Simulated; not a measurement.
Working through a scan of one input key of MgCd, space group P4/mmm

Computed with an electronic-structure code, Python API.

At the Python prompt:
```pycon
>>> import dft
>>> import pandas as pd
>>> CUTOFF_EV = 470
>>> KSPACING = 0.24
>>> SMEARING = "methfessel_paxton"
>>> SMEARING_WIDTH = 0.1
>>> crystal = (
...     dft.Lattice.from_parameters(3.314288, 3.314288, 3.835538, alpha=90, beta=90, gamma=90)
...     .space_group(123, hermann_mauguin="P4/mmm")
...     .atom("Mg", (0.5, 0.5, 0.5))
...     .atom("Cd", (0.0, 0.0, 0.0))
... )
>>> base = (
...     crystal.calculation()
...     .functional(dft.Functional.PBESOL)
...     .basis(CUTOFF_EV)
...     .kpoints(spacing=KSPACING)
...     .occupations(SMEARING, width=SMEARING_WIDTH)
...     .band_table()
... )
>>> typed = base.input()
>>> rows = []
>>> for value in [2, 5, 10]:
...     edited = typed.set(dft.key.scf.mixing.ndim, value)
...     data = dft.Session.from_dict(edited).plan().execute().report
...     rows.append((value, data["free_energy_ev"], data["n_iterations"], len(data["eigenvalues_ev"][0]) if "eigenvalues_ev" in data else 0))
...
>>> print(pd.DataFrame(rows, columns=["history", "F eV", "iterations", "bands listed"]).round(4).to_string(index=False))
 history        F eV  iterations  bands listed
       2 -10096.3244           8            19
       5 -10096.3244           6            19
      10 -10096.3244           6            19
```

Notes:
- Absolute energies stand on the zero of these potentials, so only differences at equal settings mean something. A total without «per atom» is that of the cell as typed.
- For a metal this k-point mesh is coarse: on a finer one energies can move by several to tens of meV an atom and pressures by half a GPa or more, differences at one mesh by less.
- The structure comes from a database of computed cells and needn't be a stable or known phase.
- The whole script took 6 s on 1 thread of Arm Neoverse V2, on a shared host, peak memory 0.44 GiB.
